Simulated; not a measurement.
Layered crystal of CdI₂, relaxed:

```xyz
6
Lattice="2.1208 1.2244 13.6575 -2.1208 1.2244 13.6575 0.0000 -2.4489 13.6575" Properties=species:S:1:pos:R:3 pbc="T T T"
Cd    0.0000    0.0000    0.0000
Cd    0.0000    0.0000   20.4863
I     0.0000    0.0000   32.4134
I     0.0000    0.0000   15.3878
I     0.0000    0.0000    8.5591
I     0.0000    0.0000   25.5848
```

All numbers below come from DFT PBE+D3(BJ), scalar-relativistic, plane waves, PAW. Cutoff 420 eV; k points 9×9×9 on the computed 6-atom cell (Γ-centred); Gaussian smearing, width 0.02 eV; no spin polarisation.

(1) What does it cost to take out one layer and relax it free-standing?

Gaps are read on the k meshes alone.

Spin-orbit coupling is left out, which matters for the bands of heavy elements. An odd mesh misses points on the zone edge, so a gap read on it can be too wide.

## Answers

(1) 14.0 meV/Å² (73 meV/atom). The layer's area changes by 0.0 %. The gap on the mesh goes from 2.28 eV to 2.50 eV. The layer is isolated along c and computed on a 9×9×1 mesh.

The reference crystal is a form of CdI2, which isn't its usual structure.

Cost: of two of the runs behind this (PBE+D3(BJ) cell relaxation; inputs of 3 to 6 atoms), the shorter needed 40 s of wall time and the longer 77 s, on one thread (processor not recorded). Launch command: `dft run input.yaml --threads 1 --pin off --max-ram 3072MiB --backend cpu --events-out ev --progress --plain --runs-dir out`. The program was a development build.
